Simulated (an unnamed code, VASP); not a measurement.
**Two plane-wave programs on Li2O**

```
Li O
1.0
     0.00000    2.28627    2.28627
     2.28627    0.00000    2.28627
     2.28627    2.28627    0.00000
Li O
2 1
Direct
  0.75000 0.75000 0.75000
  0.25000 0.25000 0.25000
  0.00000 0.00000 0.00000
```

The cell comes from a database or a generator and needn't be the stable form of this composition.

Alike in both runs: functional r2SCAN; k mesh 8 × 8 × 8; occupations gaussian, width 0.02 eV; no spin polarisation.

The unnamed code relaxed the structure, and its values are those at the end. VASP's run is a single point on that final structure, the one shown.

|  | VASP | unnamed code |
| --- | --- | --- |
| version | VASP 6.6.1 | unnamed code |
| potentials or method | VASP PAW PBE potentials, release 64 (Li_sv, O) | scalar-relativistic, plane waves, PAW |
| plane-wave cutoff (eV) | 520 | 500 |
| valence electrons in the cell | 12 | 12 |

The unnamed code gave:

| Property | Result |
| --- | --- |
| gap on the k mesh at the Fermi level (eV) | 5.77 |
| least direct gap on the mesh (eV) | 6.20 |

Q: Estimate VASP's values.

A: gap on the k mesh at the Fermi level (eV): 5.73; least direct gap on the mesh (eV): 6.35.

 A k mesh can miss the band edges. r2SCAN opens gaps a little over a GGA but as a rule still falls short of measured ones.

Time and hardware:

- unnamed code: 5.3 s of wall time on 1 thread of an Arm Neoverse V2, started by `dft run input.yaml --threads 1 --pin off --max-ram 2560MiB --backend cpu --events-out ev --progress --plain --runs-dir out`.

Each run was timed once on a shared host, so it is rough. The unnamed code's time covers its whole relaxation, of 5 steps. The unnamed code was a development build. These times show the scale of the cost.
